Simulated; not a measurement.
The system is TePd.

```
Te Pd
1.0
     4.15210    0.00000    0.00000
    -2.07605    3.59582    0.00000
     0.00000    0.00000    5.67190
Te Pd
2 2
Direct
  0.66667 0.33333 0.75000
  0.33333 0.66667 0.25000
  0.00000 0.00000 0.50000
  0.00000 0.00000 0.00000
```

Base run:

```yaml
Program: an electronic-structure code
Functional: PBE
Potentials_or_basis: built-in PAW
Cutoff: "420 eV (not typed: the program's choice for these potentials)"
k_mesh: 7 × 7 × 5
Occupations: gaussian, width 0.012 eV
Spin: no spin polarisation
```

Its results: band gap on the k mesh none (metal or under the smearing width); pressure 4.7 GPa.

Task: The run is repeated on the same cell with these changes: functional from PBE to revPBE; occupations from gaussian, width 0.012 eV to fermi-dirac, width 0.05 eV. What comes out?

Result: Band gap on the k mesh none (metal or under the smearing width); pressure 6.5 GPa.

Caveats: spin-orbit coupling is left out, which moves the levels of the heavy elements (some runs); the PAW data sets come from PBE, with cores solved anew for the run's functional, which leaves a small shift of forces and pressure (some runs).

Wall-clock times with 4 atoms in the input: PBE single point, 0.75 s; revPBE band structure, 3.7 s. They ran on 2 threads of AMD EPYC 9R45 (Zen 5). This isn't a like-for-like benchmark. The hosts were shared with other jobs. The program was a development build.
